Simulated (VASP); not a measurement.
A run of VASP 6.6.1 is set up as follows.

The input INCAR:

```
ALGO = Fast ; EDIFF = 1E-6
ENCUT = 520 ; GGA = PE
ICORELEVEL = 1 ; ISIF = 2
ISMEAR = 0 ; LASPH = T
LCHARG = F ; LREAL = F
LWAVE = F ; NELM = 80
PREC = Accurate ; SIGMA = 0.02
```

File KPOINTS:

```
k-points
0
Gamma
  5 5 5
```

Contents of POSCAR:

```
Al2O3
1.0
    2.3988000139      1.3849478338      4.4627087000
   -2.3988000139      1.3849478338      4.4627087000
    0.0000000000     -2.7698956675      4.4627087000
Al O
4 6
Direct
    0.6931981500      0.6931981500      0.6931981500
    0.3068018500      0.3068018500      0.3068018500
    0.5000000000      0.5000000000      0.5000000000
    0.0000000000      0.0000000000      0.0000000000
    0.1079725200      0.3960377100      0.7203614700
    0.2796385300      0.8920274800      0.6039622900
    0.6039622900      0.2796385300      0.8920274800
    0.3960377100      0.7203614700      0.1079725200
    0.7203614700      0.1079725200      0.3960377100
    0.8920274800      0.6039622900      0.2796385300
```

Potentials or basis: VASP PAW PBE potentials, release 64 (Al, O).

Command:

```bash
$ cat potpaw_PBE.64/Al/POTCAR potpaw_PBE.64/O/POTCAR > POTCAR
$ mpirun -np 1 vasp_std > vasp.out
```

(1) Estimate the pressure.

(2) What does it give for the largest force?

(3) What does it give for the band gap on the k mesh?

## Answers

(1) 8.0 GPa.

(2) 0.246 eV/Å.

(3) 6.07 eV, indirect (least direct gap 6.09 eV).

Caveat: an odd mesh through Γ misses points on the zone boundary, where band edges often lie.

The VASP run behind this (10 atoms in its input) needed 96 s of wall time on one MPI rank of Intel Xeon Platinum 8259CL (Skylake/Cascade Lake). The host was shared with other jobs, which can slow a run.
